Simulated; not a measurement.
# Notes on SiB2Mo5

```
Si Mo B
1.0
     0.00000    6.05819    0.00000
     6.05819    0.00000    0.00000
     3.02910    3.02910   -5.55746
Si Mo B
2 10 4
Cartesian
  3.0291 3.0291 -2.7787
  6.0582 6.0582 -2.7787
  3.9984 7.0275 -3.9680
  5.0889 3.9984 -3.9680
  8.1180 5.0889 -3.9680
  7.0275 8.1180 -3.9680
  3.9984 5.0889 -1.5894
  5.0889 2.0598 -1.5894
  2.0598 0.9693 -1.5894
  0.9693 3.9984 -1.5894
  0.0000 0.0000 0.0000
  3.0291 3.0291 0.0000
  2.2718 5.3009 0.0000
  0.7573 2.2718 0.0000
  6.8155 3.7864 -5.5575
  5.3009 3.7864 0.0000
```

Level: PBE, no spin polarisation; 420 eV; 7×7×7 Γ-centred mesh; fermi-dirac occupations (width 0.1 eV); the program, fixed geometry.

Task: What do density and ELF say about some of the short contacts?

Result: B–B at 2.14 Å: least valence density 0.44 e/Å³ and ELF 0.60 there. Mo–B at 2.36 Å: least valence density 0.44 e/Å³ and ELF 0.39 there. Mo–Mo at 2.74 Å: least valence density 0.40 e/Å³ and ELF 0.39 there. Si–Mo at 2.57 Å is left out, since its least density falls inside a PAW sphere. Both are smooth PAW fields, read partly inside the augmentation spheres.

Task: Is it stable against the elements?

Result: -0.40 eV an atom against the elements' usual phases (free molecules for gases, crystals otherwise, with no correction for O₂ or N₂), so it is bound against them; other compounds may still compete. Relaxing would lower it.

Task: Is there a gap?

Result: It is a metal, with about 9.9 states/eV a cell as the mean within 0.25 eV of the Fermi level, mostly Mo d (89 %).

Task: What does the stress say?

Result: The pressure is -1.6 GPa (compression positive), so with the atoms held at these fractions the cell would first shrink; the forces are large, so a full relaxation may end otherwise. The principal stresses -2.9, -1.0, -1.0 GPa differ, so its shape would change too.

Task: Where is the largest force?

Result: The largest is on Mo5 (and as large on other atoms): 0.84 eV/Å, components (-0.13, -0.13, -0.82). It makes 58° with the line to a nearest neighbour, B14 at 2.36 Å.

Task: Give the Bader charges.

Result: Bader charges in e: Si -0.68, B -0.88, Mo +0.48 to +0.52. In the mean Mo gives up most and B takes most, against the order of Pauling's electronegativities.

Origin: a database entry at a rescaled volume. Caveats: many states at the Fermi level without spin polarisation, so a magnetic state may lie lower.

Timing: the run behind this (16 atoms in its input) needed 4.5 min on one thread (processor not recorded). The program was a development build.
